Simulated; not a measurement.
## A series in volume per atom on AlN

All results are calculated. Periodic Kohn-Sham DFT of a crystal at fixed atoms; Kohn-Sham levels at symmetry points; band -1 is the highest filled and +1 the lowest empty one at that point, spin up along a +z start moment.

Cell of the first row (space group Fm-3m, No. 225):
```
CELL_PARAMETERS angstrom
0.00000 1.93760 1.93760
1.93760 0.00000 1.93760
1.93760 1.93760 0.00000
ATOMIC_POSITIONS crystal
Al 0.00000 0.00000 0.00000
N 0.50000 0.50000 0.50000
```

Settings of every row: method all-electron LAPW; functional PBE; relativity scalar; k mesh 10x10x10; filling fermi-dirac; smearing width 0.02 eV; basis error target 1 meV/atom; nucleus gaussian.

Atom start moment: 0 on all atoms.

Limits: semilocal functionals tend to give too small a gap.

| row | volume per atom (Å³) | smallest direct gap on path (eV) | band gap (eV) |
| --- | --- | --- | --- |
| 1 | 7.275 | 7.638 | 5.059 |
| 2 | 7.429 | 7.298 | 5.104 |
| 3 | 7.584 | 6.972 | 5.146 |
| 4 | 7.662 | ? | ? |
| 5 | 7.739 | 6.658 | 5.186 |
| 6 | 7.816 | 6.506 | 5.169 |
| 7 | 7.894 | 6.357 | 5.07 |
| 8 | 8.048 | 6.067 | 4.878 |
| 9 | 8.203 | 5.788 | 4.692 |

Question: what smallest direct gap on path should row 4 give?

Worked fit of smallest direct gap on path. Take t = volume per atom − 7.7, in Å³. The shown rows have t = -0.425, -0.271, -0.116, 0.039, 0.116, 0.194, 0.348, 0.503. Least squares give smallest direct gap on path = 6.736 − 2.0112 × t + 0.2545 × t² eV; a straight line predicts inner rows, each left out in turn, worse (root mean square 0.017 against 0.0013 eV). The rows lie off it by 0.001, -0.002, -0.001, 0.000, 0.000, 0.002, 0.000, -0.001. The withheld row has t = -0.038, so the fit gives 6.736 − 2.0112 × (-0.038) + 0.2545 × (-0.038)² = 6.813 eV.

The calculation gave 6.813 eV. The fit meets it to the printed digit.

The other values of row 4: band gap 5.166 eV.

Run times: 9 timed runs behind this (inputs of 2 atoms) took 2.9 to 4 s of wall time each (median 3.1 s), on one thread of Intel Xeon 6975P-C (Granite Rapids). Launch command: `dft run input.yaml --threads 1 --pin off --max-ram 3072MiB --backend cpu --events-out ev --progress --plain --runs-dir out`. The hosts were shared, and the program was a development build.
